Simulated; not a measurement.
# ZnSnAs2 (I-42d): band structure with HSE06

Aim: the band structure of ZnSnAs2 with HSE06.

Everything below comes from runs of the program. Logs are shortened: lines on timing, memory, paths and dates and some standing lists are left out, and cuts for length are marked.

**Experimental background.**

From a printed reference work, data compilation, original work of 1971, for a bulk crystal of ZnSnAs2 at 300 K: band gap 0.745 eV (direct).

The results are compared with them further down.

## 1. The structure

The structure is tetragonal, space group I-42d (No. 122). Conventional cell: a = 5.851 Å, b = 5.851 Å, c = 11.702 Å, α = 90.00°, β = 90.00°, γ = 90.00°. Around Sn (site symmetry -4) lie 4 As at 2.58 Å. Around As (site symmetry 2) lie 2 Zn at 2.49 Å and 2 Sn at 2.58 Å. Zn (site symmetry -4) is surrounded by 4 As at 2.49 Å.

## 2. Band structure, HSE06

input

```
crystal:
  lattice:
    - [-2.9255, 2.9255, 5.851]
    - [2.9255, -2.9255, 5.851]
    - [2.9255, 2.9255, -5.851]
  atoms:
    - { symbol: Sn, position: [0.25, 0.75, 0.5] }
    - { symbol: Sn, position: [0.5, 0.5, 0.0] }
    - { symbol: As, position: [0.112, 0.625, 0.987] }
    - { symbol: As, position: [0.875, 0.888, 0.513] }
    - { symbol: As, position: [0.638, 0.125, 0.013] }
    - { symbol: As, position: [0.375, 0.362, 0.487] }
    - { symbol: Zn, position: [0.75, 0.25, 0.5] }
    - { symbol: Zn, position: [0.0, 0.0, 0.0] }
hamiltonian:
  xc: hse06
  pseudopotentials: { kind: paw }
kpoints:
  mp_grid: { grid: [4, 4, 4] }
  band_path:
    path:
      - [[0.0, 0.0, 0.0], [0.5, -0.5, 0.0], [0.5, -0.5, 0.125], [0.3125, -0.3125, 0.3125], [0.0, 0.0, 0.0], [0.5, 0.5, -0.5], [0.6875, 0.3125, -0.3125], [0.5, 0.0, 0.0], [0.75, -0.25, -0.25], [0.875, 0.125, -0.5], [0.5, 0.5, -0.5]]
      - [[0.5, -0.5, 0.0], [0.75, -0.25, -0.25]]
    npoints: 4
scf:
  occupations: { method: fermi_dirac, width: 0.05 }
  n_extra_bands: 20
output:
  forces: true
  stress: true
  eigenvalues: true
  fatbands: false
```

Potentials or basis: built-in PAW.

What it wrote:

```text
Warning: output.stress: scf.convergence.dr2_threshold = 1e-7 eV (the SCF's general default) is looser than the 8e-10 eV advised for a printed stress (1e-10 eV for each atom of the cell: 8). What an SCF threshold leaves in a stress goes as its square root, and in the free energy as the threshold itself, and one threshold admits the most on a small cell: of the crystals measured, under no hybrid functional and no lock of the moments, on runs that ended without the residual-converged pass, on stresses that held no estimate of that error, the worst erred by over 100 MPa in a component at 1e-7 eV an atom and by under 5 at 1e-10. Set scf.convergence.dr2_threshold to 8e-10 eV or tighter. The threshold is an SCF's pass mark: one that does not reach it within its budget of iterations ends unconverged, or closes short of it on a stop that the run arms, and scf.convergence.dr2_threshold's page says what that costs each kind of run
Warning: output.stress: scf.exx.energy_threshold = 1e-6 eV is looser than the 8e-8 eV advised for a stress under a hybrid functional (1e-8 eV for each atom of the cell: 8). Every SCF of the exchange loop can meet its threshold on dr2 while the loop round them stops early: no threshold on dr2 bounds what that leaves in the stress. Set scf.exx.energy_threshold to 8e-8 eV or tighter. The threshold is the loop's pass mark: a loop that does not reach it within its budget of cycles ends unconverged, and scf.exx.energy_threshold's page has the law
scf.n_extra_bands = 20 over 56 filled bands (N_el = 112.0): the run solves 76 bands
GPUs: using 1 of 1 available (devices: 1).
Engine: dft, x86_64-unknown-linux-gnu
Pseudopotentials: kind: paw
Pseudopotential: Sn, paw, valence charge 14, recommended cutoff 420 eV (normal), Sn.paw
Pseudopotential: As, paw, valence charge 15, recommended cutoff 420 eV (normal), As.paw
Pseudopotential: Zn, paw, valence charge 12, recommended cutoff 420 eV (normal), Zn.paw
Functional definition: HSE06
  parameter a = 0.25
  parameter omega = 0.11/bohr
  exchange = pbe_x - a*pbe_x_sr(omega) + a*exact_x_sr(omega)
  correlation = pbe_c
device memory: the entry about to start is reckoned to put 3.1 GiB on a device that reports 38.8 GiB free (of which the cap on the GPU budget leaves the run 18.0 GiB)
GPU FFT provider: cuFFT
GPU libraries: cuBLAS 13.8.2, cuFFT 12.4.0, cuSOLVER 12.3.4
Crystal: 8 atoms, lattice volume = 200.304 Å³
Basis set: ecut = 420 eV, 3907 PW (Γ), exchange–correlation on 96×96×96 points (8 copies of the dense FFT grid, shifted against one another)
Bands: 76, of which v1, the nominal top of the filled ones, is band 56 counted from 1 (55 counted from 0)
Symmetry: 8 space group operations
Space group: I-42d (ITA 122), of the structure as read, at distance tolerance 5.9e-5 Å
k-points: 13 of 64 (time reversal used)
Non-local potential: Sn, projectors of the file, l = 0: 2, l = 1: 2, l = 2: 2, l = 3: 2
Non-local potential: As, projectors of the file, l = 0: 2, l = 1: 2, l = 2: 3, l = 3: 1
Non-local potential: Zn, projectors of the file, l = 0: 2, l = 1: 2, l = 2: 3, l = 3: 1
PAW form: soft (Blöchl's): semilocal exchange-correlation on the pseudo side does not see the compensation charge
PAW frozen core: Sn, regenerated for the run's functional, and the local potential with it (the file was generated under x = pbe(κ = 0.804, μ = 0.2195149727645171), c = pbe(β = 0.06672455060314922))
PAW frozen core: As, regenerated for the run's functional, and the local potential with it (the file was generated under x = pbe(κ = 0.804, μ = 0.2195149727645171), c = pbe(β = 0.06672455060314922))
PAW frozen core: Zn, regenerated for the run's functional, and the local potential with it (the file was generated under x = pbe(κ = 0.804, μ = 0.2195149727645171), c = pbe(β = 0.06672455060314922))
PAW one-centre angular grid: Sn, 590 points (default); XC on 64 Gauss nodes
PAW one-centre angular grid: As, 590 points (default); XC on 64 Gauss nodes
PAW one-centre angular grid: Zn, 590 points (default); XC on 64 Gauss nodes
Initial density: superposition of atomic densities (neutral atoms: chi_scale 0, normalization atom), corrected by the library's trained network
Initial wavefunctions: pseudopotential atomic-orbital guess
GPU buffer pool allocated for 110592 grid points (all kernels)
[... 61 lines left out ...]
preconditioner: auto → none  [insulator: Δε(μ)=0.827 eV  Ē_g=13.141 eV  σ=0.050 eV  W_gap=1.00  n_scr=60 (ndim 8)  ℏωp=18.9 eV  f_vac=0.084  D(μ)=0.00/eV (n_scr^D=0)]
SCF iter   2: F=—  HF=-38125.605287 eV  |F-HF|=—  |Δ(HF+E_count)|=  3.42e-10  Δρ=3.91e-7  dr2=3.75e-10  ethr=4.04e-12  ⟨swp⟩=4.0  Hψ=2827  notcnv=0
SCF iter   3: F=-38125.605287 eV  HF=-38125.605287 eV  |F-HF|=1.38e-10  |Δ(HF+E_count)|=   1.46e-9  Δρ=4.19e-7  dr2=2.01e-10  ethr=1.17e-12 (applied; sched 1.00e-12)  ⟨swp⟩=4.2  Hψ=2158  notcnv=0
SCF 4 converged in 3 iterations: F = -38125.605287 eV  dr2 = 2.01e-10
  Residual-converged pass: ⟨swp⟩=3.0  Hψ=2281  notcnv=0  max |occ|·‖R‖ = 2.4e-7 eV (tolerance 2.7e-7 eV)  dr2=2.02e-10  dr2_onsite=6.58e-11  max |Δocc| = 4.4e-16
hybrid outer 3: dexx = +1.748e-9 eV, tail = 5.61e-10 eV, Δε = 6.44e-5 eV (about 8.11e-6 eV left of the loop's levels), ΔF = 2.02e-4 eV/Å (tail 4.32e-5)
device memory: the entry about to start is reckoned to put 1.8 GiB on a device that reports 33.8 GiB free (of which the cap on the GPU budget leaves the run 18.0 GiB)
NSCF: frozen V_eff on 46 k-points
hybrid SCF converged: 3 outer / 17 inner (+8 warm-up), last move |dexx| = 1.75e-9 eV, tail = 5.61e-10 eV
Stability not checked: this state was not tested for a lower state beside it, because the functional holds exact exchange (a hybrid, or Hartree-Fock), whose exchange loop this test does not read (fock_operator; see scf.lower_state_search)
Free energy (F): -38125.605287 eV
Frozen-core exchange: fock
Harris-Foulkes:  -38125.605287 eV  (|F-HF|=1.38e-10)
Internal energy: -38125.605275 eV  (E = F + TS)
E sigma→0 (E₀):  -38125.605281 eV
Entropy (-TS):   -0.000012 eV (-0.001 meV/atom)
Fermi energy:    8.192647 eV
--- Per-component energies (eV) ---
  E_band       = -1506.871496
  E_kinetic    = 1045.372967
  E_local      = -13577.241576  (includes V_loc(G=0)·N_el)
  E_nonlocal   = -1514.969845
  E_hartree    = 7019.489655
  E_xc         = -1072.634237
  E_vxc        = -489.613904  (∫ρ·V_xc dr)
  E_exx        = -401.121694  (= α·E_x^exact, valence–valence)
  E_paw        = -19171.107092  (= ΣΔE_a)
  E_vpaw       = -207.153337  (= ΣTr[D̂ρ^β])
  E_aug_tail   = -0.000706  (compensation charges beyond the density's cutoff)
  E_ewald      = -10452.150852
  E_core_change = -1.241896  (= ΣΔE_core)
  E_smearing   = -0.000012  (= −TS)
  E_closure    = 0.000001  (closes the sum)
  Σ components = -38125.605287   (vs F -38125.605287, Δ=-7.28e-12)
--- Forces (eV/Å), atoms counted from 1 ---
  atom   1  Sn     0.00000000    -0.00000000    -0.00000000
  atom   2  Sn     0.00000000     0.00000000    -0.00000000
  atom   3  As    -0.00000000    -0.42892524     0.00000000
  atom   4  As     0.42892524     0.00000000     0.00000000
  atom   5  As    -0.00000000     0.42892524    -0.00000000
  atom   6  As    -0.42892524     0.00000000     0.00000000
  atom   7  Zn     0.00000000     0.00000000     0.00000000
  atom   8  Zn     0.00000000     0.00000000     0.00000000
  max |Σ_I F_I| component: 3.30e-17 eV/Å
--- Stress (GPa, compression-positive) ---
        1.633410       0.000000      -0.000000
        0.000000       1.633410      -0.000000
       -0.000000      -0.000000       1.428145
  P = ⅓ Tr σ = 1.5650 GPa (15.650 kbar)
--- Band table (eV; the first three rows and the last of 13) ---
  k-point 0: bands = ["-30.9457", "-30.9456", "-30.9451", "-30.9451", "-30.9403", "-30.9399", "-30.9399", "-30.9399", "-30.8725", "-30.8723", "-30.8721", "-30.8721", "-30.8460", "-30.8456", "-30.8450", "-30.8450", "-30.8322", "-30.8321", "-30.8321", "-30.8320", "-16.0192", "-16.0174", "-16.0174", "-15.9998", "-15.9874", "-15.9874", "-15.9473", "-15.9416", "-15.9416", "-15.9339", "-6.0093", "-3.7717", "-3.7617", "-3.7617", "-1.1475", "-1.0127", "-1.0079", "-1.0079", "-0.9053", "-0.8769", "-0.8716", "-0.7224", "-0.7009", "-0.7009", "-0.5327", "0.8373", "2.4447", "3.9192", "3.9192", "4.0289", "4.1043", "5.1423", "5.1423", "7.7399", "7.7399", "7.7565", "8.5839", "9.6321", "10.0529", "11.7337", "11.7337", "11.9227", "12.8715", "12.8715", "13.2521", "13.2537", "14.0663", "14.0663", "14.4521", "14.6466", "16.2847", "18.4251", "18.4562", "18.6562", "18.6562", "18.9589"]
  k-point 1: bands = ["-30.9455", "-30.9455", "-30.9452", "-30.9452", "-30.9402", "-30.9400", "-30.9399", "-30.9399", "-30.8724", "-30.8722", "-30.8721", "-30.8721", "-30.8457", "-30.8455", "-30.8452", "-30.8451", "-30.8322", "-30.8321", "-30.8321", "-30.8320", "-16.0197", "-16.0172", "-16.0123", "-15.9999", "-15.9913", "-15.9904", "-15.9455", "-15.9417", "-15.9402", "-15.9348", "-5.6118", "-4.1708", "-4.0468", "-3.8046", "-1.0732", "-1.0087", "-1.0062", "-0.9795", "-0.8929", "-0.8801", "-0.8682", "-0.8479", "-0.8062", "-0.7124", "-0.2700", "0.8839", "2.2935", "3.5866", "4.2311", "4.5839", "4.7166", "5.0937", "5.7014", "5.9562", "6.4824", "7.4835", "10.1222", "10.1588", "11.2164", "11.5707", "12.0024", "12.2675", "12.4981", "12.7968", "13.1874", "13.5577", "14.8063", "14.9651", "15.9518", "15.9616", "16.2368", "16.4907", "16.5380", "16.9282", "16.9480", "17.0871"]
  k-point 2: bands = ["-30.9454", "-30.9454", "-30.9454", "-30.9454", "-30.9401", "-30.9401", "-30.9399", "-30.9399", "-30.8722", "-30.8722", "-30.8722", "-30.8722", "-30.8454", "-30.8454", "-30.8453", "-30.8453", "-30.8322", "-30.8322", "-30.8320", "-30.8320", "-16.0182", "-16.0182", "-16.0031", "-16.0031", "-15.9952", "-15.9952", "-15.9429", "-15.9429", "-15.9373", "-15.9373", "-4.7748", "-4.7748", "-4.1534", "-4.1534", "-1.0349", "-1.0349", "-0.9673", "-0.9673", "-0.8923", "-0.8923", "-0.8680", "-0.8680", "-0.8441", "-0.8441", "0.3344", "0.3344", "2.4406", "2.4406", "4.1921", "4.1921", "6.0739", "6.0739", "6.5898", "6.5898", "6.8834", "6.8834", "9.2083", "9.2083", "11.1127", "11.1127", "12.6675", "12.6675", "12.8238", "12.8238", "14.0300", "14.0300", "14.2214", "14.2214", "14.3819", "14.3819", "15.8827", "15.8827", "16.6799", "16.6799", "18.5215", "18.5215"]
  k-point 12: bands = ["-30.9457", "-30.9457", "-30.9451", "-30.9451", "-30.9401", "-30.9401", "-30.9399", "-30.9399", "-30.8724", "-30.8724", "-30.8721", "-30.8721", "-30.8458", "-30.8458", "-30.8450", "-30.8450", "-30.8321", "-30.8321", "-30.8321", "-30.8321", "-16.0218", "-16.0218", "-16.0095", "-16.0095", "-15.9828", "-15.9828", "-15.9477", "-15.9477", "-15.9346", "-15.9346", "-5.1561", "-5.1561", "-3.7844", "-3.7844", "-1.0836", "-1.0836", "-0.9848", "-0.9848", "-0.9225", "-0.9225", "-0.8516", "-0.8516", "-0.7761", "-0.7761", "0.4593", "0.4593", "3.9223", "3.9223", "4.5489", "4.5489", "4.9313", "4.9313", "5.9216", "5.9216", "6.3058", "6.3058", "9.6262", "9.6262", "9.7394", "9.7394", "10.6242", "10.6242", "11.7172", "11.7172", "14.7841", "14.7841", "15.1327", "15.1327", "15.5636", "15.5636", "18.5464", "18.5464", "18.8059", "18.8059", "18.9209", "18.9209"]
```

Wall time 6.4 min (1 × NVIDIA H100 80GB HBM3 with 2 threads of AMD EPYC 7R13 (Zen 3), shared host); peak memory 4.4 GiB.

Results:

* Free energy: -38125.6053 eV
* Pressure: 1.6 GPa
* Largest force: 0.429 eV/Å
* Band gap on the k mesh: 0.83 eV, direct
* Band gap along the path: 0.83 eV, direct

Forces in eV/Å, atoms in the order of the input:
```
Sn   0.000  0.000  0.000
Sn   0.000  0.000  0.000
As   0.000 -0.429  0.000
As   0.429  0.000  0.000
As   0.000  0.429  0.000
As  -0.429  0.000  0.000
Zn   0.000  0.000  0.000
Zn   0.000  0.000  0.000
```

Stress tensor (GPa, compression positive):
```
1.63 0.00 0.00
0.00 1.63 0.00
0.00 0.00 1.43
```

Levels at the corners of the path, in eV from the valence-band top:
```csv
point,band 53,band 54,band 55,band 56,band 57,band 58,band 59,band 60
Γ,-2.61,-0.02,-0.02,0.00,0.83,1.88,2.30,3.98
X,-1.17,-1.17,-0.87,-0.87,1.45,1.45,3.36,3.36
Y,-1.30,-1.30,-1.17,-1.17,1.84,1.84,4.05,4.05
S,-2.31,-2.05,-1.20,-0.98,2.10,2.88,3.14,3.68
Γ,-2.61,-0.02,-0.02,0.00,0.83,1.88,2.30,3.98
Z,-1.83,-1.83,-1.45,-1.45,1.87,1.87,1.98,1.98
S1,-2.31,-2.05,-1.20,-0.98,2.10,2.88,3.14,3.68
N,-2.46,-1.99,-1.51,-1.07,3.03,3.20,3.34,4.25
P,-1.17,-1.17,-1.13,-1.13,2.14,2.14,3.06,3.06
Y1,-1.30,-1.30,-1.17,-1.17,1.84,1.84,4.05,4.05
Z,-1.83,-1.83,-1.45,-1.45,1.87,1.87,1.98,1.98
X,-1.17,-1.17,-0.87,-0.87,1.45,1.45,3.36,3.36
P,-1.17,-1.17,-1.13,-1.13,2.14,2.14,3.06,3.06
```

Caveat: spin-orbit coupling is left out, which moves the levels of the heavy elements; the PAW data sets come from PBE, with cores solved anew for the run's functional, which leaves a small shift of forces and pressure; the thresholds are loose for stress.

## 3. Against experiment

Step 2. Measured gap of ZnSnAs2: 0.745 eV (direct; 300 K; a printed reference work, data compilation, original work of 1971). This calculation gives 0.83 eV (+0.08 eV). Spin-orbit coupling on As, Sn is left out. The value is that of HSE06, without temperature or zero-point motion.
